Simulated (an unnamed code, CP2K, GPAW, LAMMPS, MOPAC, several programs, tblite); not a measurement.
## Cd2TeSe (P-4m2) from semi-empirical methods to plane-wave DFT

Cd2TeSe (P-4m2) from a database structure, relaxed with r2SCAN in the unnamed code, was computed with several methods. The symmetry is P-4m2 (No. 115, tetragonal); a = 4.496 Å, c = 6.324 Å in the conventional setting, 31.95 Å³ an atom. Cd has 2 Se at 2.68 Å and 2 Te at 2.81 Å; Te has 4 Cd at 2.81 Å; Se has 4 Cd at 2.68 Å. The values are computed, spin-unpolarised, and not measurements.

```
Cd Te Se
1.0
     4.49565    0.00000    0.00000
     0.00000    4.49565    0.00000
     0.00000    0.00000    6.32411
Cd Te Se
2 1 1
Cartesian
  2.2478 0.0000 4.8558
  0.0000 2.2478 1.4683
  0.0000 0.0000 3.1621
  2.2478 2.2478 0.0000
```

Gaps and times are for a single point on this cell; volume and bulk modulus come from each method's own relaxation or energy curve at fixed shape, which is too stiff where a cell has free coordinates or axes. Times are rough, from shared hosts (Arm Neoverse V1), and each method has its own mesh and cell size. A dagger marks a closed or tiny gap in a crystal that DFT finds insulating: a failure of the method or a wrong SCF state. A double dagger marks a value from a curve with shape and coordinates held. PM6 (MOPAC): levels, charges or heat of formation failed a check of plausibility, so no values are given. A star marks a curve whose lowest point is an end point. PM6 (MOPAC), PM7 (MOPAC), GFN1-xTB (tblite), GFN2-xTB (tblite) treat a cluster of cells at its zone centre, which samples few k points: where these miss a band edge, the gap comes out too large for that reason alone. Gaps from k meshes are read at a limited set of points (mesh, symmetry points, PBE's band edges), so each method's own least gap may be somewhat smaller. Force fields have no electrons; where one was fitted to this phase, its volume and modulus reflect the fit. xTB and the PM methods were fitted mostly to molecules, and can miss a solid's gap by electronvolts. Minimal bases can be far off for gaps. GLLB-SC's gap includes the derivative discontinuity. d marks a direct gap, i an indirect one (no mark: not told apart), a dash a value that wasn't computed or didn't pass its checks.

```
                              method              kind  gap (eV)  own volume (Å³/atom)  bulk modulus (GPa)  atoms computed  processor time
            CdTeZnSeHgS0.sw (LAMMPS)       force field         –                 30.73                 47‡               4               –
           CdTeSe.bop.table (LAMMPS)       force field         –                 30.63                 43‡               4               –
                         PM7 (MOPAC)    semi-empirical      4.82                31.64‡                124‡              32               –
                   GFN1-xTB (tblite)     tight binding     0.00†                34.65‡                 37‡              32               –
                   GFN2-xTB (tblite)     tight binding      2.08               35.35*‡                24*‡              32               –
light PBE (260 eV and a coarse mesh)  light plane-wave    0.38 d                     –                   –               4           2.6 s
                      PBE/SZV (CP2K)       small basis    0.73 d                34.59‡                 40‡               4               –
                         PM6 (MOPAC)    semi-empirical         –                     –                   –              32               –
                                 PBE         semilocal    0.46 d                 32.90                 40‡               4            19 s
              PBE/single zeta (GPAW)       small basis    0.54 d                     –                   –               4               –
                     PBE/DZVP (CP2K)       small basis    0.48 d                33.39‡                 39‡               4               –
                      GLLB-SC (GPAW)   model potential      1.14                     –                   –               4               –
                              r2SCAN         semilocal    0.92 d                 31.95                 45‡               4            45 s
```

Against r2SCAN (0.92 eV) and with closed or daggered gaps left aside, the nearest gap at the points sampled is that of PBE/SZV (CP2K) (-0.19 eV) and the farthest that of PM7 (MOPAC) (+3.90 eV). r2SCAN is only a yardstick of convenience: semilocal gaps usually lie below measured ones, which GLLB-SC and hybrids aim to mend.

Volumes against r2SCAN's: CdTeZnSeHgS0.sw (LAMMPS) -3.8 %, CdTeSe.bop.table (LAMMPS) -4.1 %, PBE +2.9 %.

Spin-orbit coupling is left out, which matters wherever the heavy atoms make up the band edges.
